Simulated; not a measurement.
## Field gradients at the nuclei in ZnH2O2

The cell is a computed structure from the Materials Project (it need not be an observed phase), atoms as given.

```cif
data_ZnH2O2
_symmetry_space_group_name_H-M 'P2_12_12_1'
_symmetry_Int_Tables_number 19
_cell_length_a 4.8734
_cell_length_b 5.1919
_cell_length_c 8.1078
_cell_angle_alpha 90.000
_cell_angle_beta 90.000
_cell_angle_gamma 90.000
loop_
_atom_site_label
_atom_site_type_symbol
_atom_site_symmetry_multiplicity
_atom_site_Wyckoff_symbol
_atom_site_fract_x
_atom_site_fract_y
_atom_site_fract_z
Zn Zn 4 a 0.9346 0.1499 0.8742
H5 H 4 a 0.6392 0.8571 0.7137
H9 H 4 a 0.8056 0.4347 0.3868
O13 O 4 a 0.8685 0.6097 0.4170
O17 O 4 a 0.8097 0.8288 0.7783
```

One atom of each set is listed.

Level of theory: DFT, r2SCAN, plane waves and PAW, scalar-relativistic, 500 eV cutoff, Γ-centred 5×5×3 k-points, Fermi–Dirac smearing 0.02 eV.

Conventions: |V_zz| ≥ |V_yy| ≥ |V_xx|, η = (V_xx − V_yy)/V_zz, C_Q = eQV_zz/h.

Zn-67: I = 5/2, Q = 122.0 mb; ²H: I = 1, Q = 2.858 mb; 17O: I = 5/2, Q = -25.58 mb. Quadrupole moments are those of Pyykkö's year-2017 table.

Question: Give the quadrupolar parameters of the distinct sites.

Answer: 

```json
{"site": "Zn", "atoms": "4", "first shell": "4 O at 1.94–1.99 Å", "V_xx, V_yy, V_zz (10²¹ V/m²)": "0.54, 1.34, -1.88", "η": "0.43", "C_Q (MHz)": "-5.55"}
{"site": "H5", "atoms": "4", "first shell": "1 O at 0.99 Å; also 1 O at 1.70 Å", "V_xx, V_yy, V_zz (10²¹ V/m²)": "-1.41, -1.55, 2.96", "η": "0.05", "C_Q (MHz)": "0.205"}
{"site": "H9", "atoms": "4", "first shell": "1 O at 0.99 Å; also 1 O at 1.72 Å", "V_xx, V_yy, V_zz (10²¹ V/m²)": "-1.48, -1.62, 3.10", "η": "0.04", "C_Q (MHz)": "0.214"}
{"site": "O13", "atoms": "4", "first shell": "1 H at 0.99 Å, 2 Zn at 1.96 Å; also 1 H at 1.70 Å", "V_xx, V_yy, V_zz (10²¹ V/m²)": "-0.91, -7.44, 8.35", "η": "0.78", "C_Q (MHz)": "-5.17"}
{"site": "O17", "atoms": "4", "first shell": "1 H at 0.99 Å, 2 Zn at 1.94–1.99 Å; also 1 H at 1.72 Å", "V_xx, V_yy, V_zz (10²¹ V/m²)": "-0.84, -7.01, 7.86", "η": "0.79", "C_Q (MHz)": "-4.86"}
```

At H5 and H9 V_zz points along its bond to O (within 2°) in each case.

With these PAW files V_zz is typically within 2 to 3 % of all-electron values, but misses above 10 % occur on Zn.

Hardware: 1 thread of AMD EPYC 9R45 (Zen 5) (x86_64; 90 cores open to the job, memory cap 2.5 GiB, no GPU), a shared host with a load of 0.5 a core. Wall time 25 s, CPU time 25 s, peak memory 0.93 GiB.
